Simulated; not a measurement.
Crystal: NaMoO2.

```
Mo Na O
1.0
     1.61678    0.93345    5.21932
    -1.61678    0.93345    5.21932
     0.00000   -1.86689    5.21932
Mo Na O
1 1 2
Direct
  0.00000 0.00000 0.00000
  0.50000 0.50000 0.50000
  0.73490 0.73490 0.73490
  0.26510 0.26510 0.26510
```

The cell comes from a database or a generator and needn't be the stable form of this composition.

Base run:

* Program: an electronic-structure code
* Functional: r2SCAN
* Potentials or basis: built-in PAW
* Cutoff: 500 eV (not typed: the program's choice for these potentials)
* k mesh: 10 × 10 × 10
* Occupations: fermi-dirac, width 0.05 eV
* Spin: no spin polarisation

Its results: band gap on the k mesh none (metal or under the smearing width); pressure -10.4 GPa; largest force 0.707 eV/Å.

Task: The run is repeated on the same cell with these changes: hubbard terms from none to Mo d U = 2 eV; hubbard projectors from none to ortho-atomic (the default). What comes out?

Result: Band gap on the k mesh none (metal or under the smearing width); pressure -9.7 GPa; largest force 0.809 eV/Å.

Caveats: an odd number of electrons without spin polarisation forces a metal; a magnetic or distorted state may lie lower; the PAW data sets come from PBE, with cores solved anew for the run's functional, which leaves a small shift of forces and pressure; U without spin polarisation on a metal has little footing (some runs).

Wall times with 4 atoms in the input: r2SCAN band structure, 17 s; r2SCAN+U band structure, 20 s. They ran on 2 threads of AMD EPYC 7R43 (Zen 3). Launch command: `dft run input.yaml --threads 2 --pin off --max-ram 5632MiB --backend cpu --events-out ev --progress --plain --runs-dir out`. The times give a sense of scale, and aren't a controlled comparison. The hosts were shared with other jobs. The program was a development build.
